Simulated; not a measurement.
Cu3Pd:

```
CELL_PARAMETERS angstrom
3.69700 0.00000 0.00000
0.00000 3.69700 0.00000
0.00000 0.00000 3.65900
ATOMIC_POSITIONS crystal
Pd 0.00000 0.00000 0.00000
Cu 0.50000 0.50000 0.00000
Cu 0.50000 0.00000 0.50000
Cu 0.00000 0.50000 0.50000
```

```yaml
Program: an electronic-structure code
Task: single point
Functional: PBEsol
Potentials_or_basis: built-in PAW
Cutoff: "420 eV (not typed: the program's choice for these potentials)"
k_mesh: 7 × 7 × 7
Occupations: fermi-dirac, width 0.05 eV
Spin: no spin polarisation
```

On this cell: pressure -3.9 GPa; largest force under 0.003 eV/Å; band gap on the k mesh none (metal or under the smearing width).

The same run follows on a disturbed copy (atoms moved at random, drawn with an rms of 0.05 Å):

```
Pd Cu
1.0
     3.69700    0.00000    0.00000
     0.00000    3.69700    0.00000
     0.00000    0.00000    3.65900
Pd Cu
1 3
Direct
  0.99107 0.01098 0.00423
  0.48881 0.48942 0.99614
  0.50330 0.99100 0.50230
  0.99838 0.48512 0.49362
```

Task: What does the disturbed cell give?

Result: The energy (extrapolated to zero smearing) moves by +12.9 meV/atom; pressure -3.3 GPa; largest force 0.931 eV/Å; band gap on the k mesh none (metal or under the smearing width).

Forces in eV/Å, atoms in the order of the input:
```
Pd   0.187 -0.880 -0.242
Cu   0.123  0.402  0.028
Cu  -0.268 -0.073 -0.014
Cu  -0.041  0.551  0.228
```

Stress tensor (GPa, compression positive):
```
-3.57  0.16 -0.05
 0.16 -3.50  0.35
-0.05  0.35 -2.82
```

Caveats: the PAW data sets come from PBE, with cores solved anew for the run's functional, which leaves a small shift of forces and pressure.

Run times: of two timed runs behind this (PBEsol single point; inputs of 4 atoms), the shorter took 3.5 s of wall time and the longer 33 s, on one thread of Intel Xeon at 2.3 GHz. Launch command: `dft run input.yaml --threads 1 --pin off --max-ram 3584MiB --backend cpu --events-out ev --progress --plain --runs-dir out`. The hosts were shared with other jobs. The program was a development build.
